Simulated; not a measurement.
## Trial inputs on ZrNb

The reference input for the program (plane-wave DFT with PAW):

```yaml
crystal:
  lattice:
    - [1.720188, -2.439556, 0.0]
    - [1.720188, 2.439556, 0.0]
    - [0.0, 0.0, 4.869488]
  atoms:
    - { symbol: Zr, position: [0.5, 0.5, 0.5] }
    - { symbol: Nb, position: [0.0, 0.0, 0.0] }
basis:
  ecutwfc: 420
kpoints:
  mp_grid: { grid: [6, 6, 4] }
hamiltonian:
  xc: pbe
scf:
  occupations: { method: gaussian, width: 0.1 }
output:
  forces: true
  stress: true
  eigenvalues: true
```

Command:

```bash
dft run input.yaml --threads 1 --pin off --max-ram 1331MiB --backend cpu --events-out ev --progress --plain --runs-dir out
```

The run converges in 7 SCF iterations on 39 irreducible k-points: pressure -1.71 GPa, no gap.

Settings here are deliberately varied, not converged. Each trial's input is given as a difference from the reference's; energies are extrapolated to zero smearing where there is one, and pressure is positive in compression. Charged cells sit in a uniform background, and their pressures hang on that convention.

Trial 1:

```diff
 kpoints:
-  mp_grid: { grid: [6, 6, 4] }
+  mp_grid: { grid: [2, 2, 2] }
 scf:
+  mixing:
+    algorithm: broyden
+    beta: 0.3
+    ndim: 3
+    preconditioner: kerker_dos
+  initial_density: { chi_scale: 0, normalization: atom }
+  eigensolver: { kind: davidson, full_accuracy: true }
+  max_iter: 300
```

What happens?

The run converges in 14 SCF iterations on 6 irreducible k-points: energy 1.01 eV per atom below the reference, pressure -15.83 GPa, no gap.

Trial 2:

```diff
 scf:
-  occupations: { method: gaussian, width: 0.1 }
+  occupations: { method: tetrahedron }
+  eigensolver: { kind: davidson }
+  max_iter: 73
 output:
-  stress: true
+  stress: false
```

How does this run end?

The run converges in 6 SCF iterations on 39 irreducible k-points: energy 24.9 meV per atom below the reference, no gap. It warns that the printed bands weren't solved further after the SCF; that forces and stress under tetrahedra may miss the energy's slope.

Trial 3:

```diff
 basis:
+  ecutrho_ratio: 4
 kpoints:
-  mp_grid: { grid: [6, 6, 4] }
+  mp_grid: { grid: [2, 2, 1] }
 hamiltonian:
-  xc: pbe
+  xc: pw92
 scf:
-  occupations: { method: gaussian, width: 0.1 }
+  occupations: { method: gaussian, width: 0.038 }
+relax:
+  adjacent_minimum: "off"
+  f_tol: 0.004
+  max_steps: 10
```

What happens?

The relaxation ends after 1 step and 6 SCF iterations, 0.00 meV per atom in free energy under its start, at 20.43 Å³/atom: pressure -20.26 GPa, no gap. It warns that the SCF threshold is loose for the stress.

Trial 4:

```diff
 scf:
-  occupations: { method: gaussian, width: 0.1 }
+  occupations: { method: fermi_dirac, width: 0.041 }
```

What happens?

The run converges in 7 SCF iterations on 39 irreducible k-points: energy 0.22 meV per atom below the reference, pressure -1.72 GPa, no gap.

Trial 5 (origin moved):

```diff
 crystal:
   atoms:
-    - { symbol: Zr, position: [0.5, 0.5, 0.5] }
-    - { symbol: Nb, position: [0.0, 0.0, 0.0] }
+    - { symbol: Zr, position: [0.77, 0.85, 0.75] }
+    - { symbol: Nb, position: [0.27, 0.35, 0.25] }
 kpoints:
+  band_path: { path: [VBM, CBM], npoints: 5 }
 hamiltonian:
-  xc: pbe
+  xc: lda
```

What does the program give?

The run converges in 7 SCF iterations on 39 irreducible k-points: pressure -9.92 GPa, no gap.

Trial 6:

```diff
 kpoints:
-  mp_grid: { grid: [6, 6, 4] }
+  mp_grid: { grid: [4, 4, 2] }
 scf:
-  occupations: { method: gaussian, width: 0.1 }
+  occupations: { method: tetrahedron }
+  eigensolver: { real_solve: false }
+  convergence: { dr2_threshold: "1e-2 eV" }
+  max_iter: 80
```

What does the program give?

The run converges in 2 SCF iterations on 14 irreducible k-points: energy 114 meV per atom below the reference, pressure -1.93 GPa, no gap. It warns that the printed bands weren't solved further after the SCF; that the SCF threshold is loose for the forces; that the SCF threshold is loose for the stress; that forces and stress under tetrahedra may miss the energy's slope.

Trial 7:

```diff
+total_charge: -2
 output:
-  forces: true
-  stress: true
+  forces: false
+  stress: false
```

What happens?

The run converges in 8 SCF iterations on 39 irreducible k-points: no gap.

Trial 8 (atoms moved):

```diff
 crystal:
   atoms:
-    - { symbol: Zr, position: [0.5, 0.5, 0.5] }
-    - { symbol: Nb, position: [0.0, 0.0, 0.0] }
+    - { symbol: Zr, position: [0.4891552018, 0.4943184248, 0.4991960487] }
+    - { symbol: Nb, position: [0.0018987789, -0.0100559844, -0.0043477903] }
 kpoints:
-  mp_grid: { grid: [6, 6, 4] }
+  mp_grid: { kspacing: 1.3 }
```

What happens?

The run converges in 8 SCF iterations on 4 irreducible k-points: energy 1.09 eV per atom below the reference, pressure -12.41 GPa, largest force 0.290 eV/Å, no gap.

Cost: 9 timed runs behind this (inputs of 2 atoms) took 1.6 to 19 s of wall time each (median 3.4 s), on one thread (processor not recorded). For example: LDA relaxation, 1.6 s; PBE single point (6 runs), 1.8 to 3.9 s each; LDA single point, 19 s. Each time covers all that its run computed. The program was a development build.
